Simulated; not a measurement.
MgRh under pressure: fit and missing row

MgRh, Pm-3m, a = 3.083 Å. The structure is a COD entry; whether it is the stable form wasn't checked. The program: PBEsol, PAW, 420 eV, Γ-centred 14×14×14 mesh on 2 atoms, Gaussian smearing 0.10 eV; no spin polarisation. Cell and atoms are relaxed at each pressure, and no other structure is tried, so the rows at high pressure may lie past a change of phase.

```
V (Å³/atom) P (GPa)
     11.272    59.98
     12.440    30.00
     13.321    14.95
     13.859     7.97
          ?     3.00
     14.647    -0.01
     15.009    -2.95
```

Question: Take V0 = 14.647 Å³/atom, count pressures from its P0 = -0.01 GPa, fit the third-order Birch–Murnaghan form to the other rows, and predict the missing volume.

Answer: With the Eulerian strain f = ½[(V0/V)^(2/3) − 1] and y = (P − P0)/[3f(1 + 2f)^(5/2)], the form is the line y = B0 + 1.5 B0 (B0′ − 4) f. Rows (f, y): 0.09539, 135.5; 0.05751, 132.5; 0.03265, 130.4; 0.01878, 129.2; -0.00807, 126.5. Means f = 0.03925, y = 130.82; Σ(Δf)² = 0.006187, ΣΔfΔy = 0.5338; the slope is their ratio. y = 127.4 + 86.27 f GPa, so B0 = 127.4 GPa and B0′ = 4 + 2 × (86.27)/(3 × 127.4) = 4.45. P = 3.00 GPa is met at f = 0.00755 (y = 128.05), so V = V0 (1 + 2f)^(−3/2) = 14.322 Å³/atom. The run gave 14.322 Å³/atom, the same to the digits shown.

Timing: 7 of the runs behind this (inputs of 2 atoms) needed 7.5 to 16 s of wall time each (median 9.4 s), on one thread of Arm Neoverse V1 or Arm Neoverse V2. Of these: PBEsol cell relaxation, 16 s. Launch command of the longest: `dft run input.yaml --threads 1 --pin off --max-ram 3072MiB --backend cpu --events-out ev --progress --plain --runs-dir out`. The hosts were shared with other jobs. The program was a development build.
